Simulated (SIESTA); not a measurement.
# Si under changes of volume

One of the cells (14.950 Å³/atom); the others are scaled copies at fixed shape and fractional positions:

```xyz
2
Lattice="-2.3714 2.3714 1.3293 2.3714 -2.3714 1.3293 2.3714 2.3714 -1.3293" Properties=species:S:1:pos:R:3 pbc="T T T"
Si    0.0000    0.0000    1.3293
Si    2.3714    0.0000    0.6646
```

This isn't the form of Si at room conditions, which is diamond.

| Property | Result |
| --- | --- |
| Program | SIESTA 5.4.2 |
| Functional | PBEsol |
| Potentials or basis | PseudoDojo 0.4 standard (PBEsol files) |
| Basis | DZP (energy shift 0.003 Ry) |
| Grid cutoff | 500 Ry |
| Energy shift | 0.003 Ry |
| k mesh | 11 × 11 × 11 |
| Occupations | fermi-dirac, width 0.05 eV |
| Spin | no spin polarisation |

```tsv
volume (Å³/atom)	energy over the lowest point (meV/atom)	pressure (GPa)
14.053	?	?
14.352	16.42	6.9
14.651	6.18	4.1
14.950	0.90	1.6
15.249	0.00	-0.6
15.548	3.05	-2.6
15.847	9.60	-4.4
```

What does the run at 14.053 Å³/atom give?

Energy over the lowest point 32.17 meV/atom; pressure 10.0 GPa.

Worked out: A Birch-Murnaghan fit of order 3 (a polynomial in V^(-2/3)) to the other rows has its minimum at 15.16 Å³/atom with B0 = V·E''(V) = 110 GPa and B' = 4.8 at fixed shape and positions, which overstates the stiffness. It gives 32.19 meV/atom at 14.053 Å³/atom, against the run's 32.17, and -dE/dV = 10.1 GPa, against 10.0.

Energies are extrapolated to zero smearing.

Caveats: the basis of atomic orbitals isn't converged, which shifts pressures, moduli and gaps.

Run times: 7 timed runs behind this (PBEsol single point; inputs of 2 atoms) needed 37 to 49 s of wall time each (median 43 s), on one thread of Intel Xeon 6975P-C (Granite Rapids). Launch command of the longest: `siesta < Si.fdf > Si.out 2>&1`. The hosts were shared with other jobs, which can slow a run.
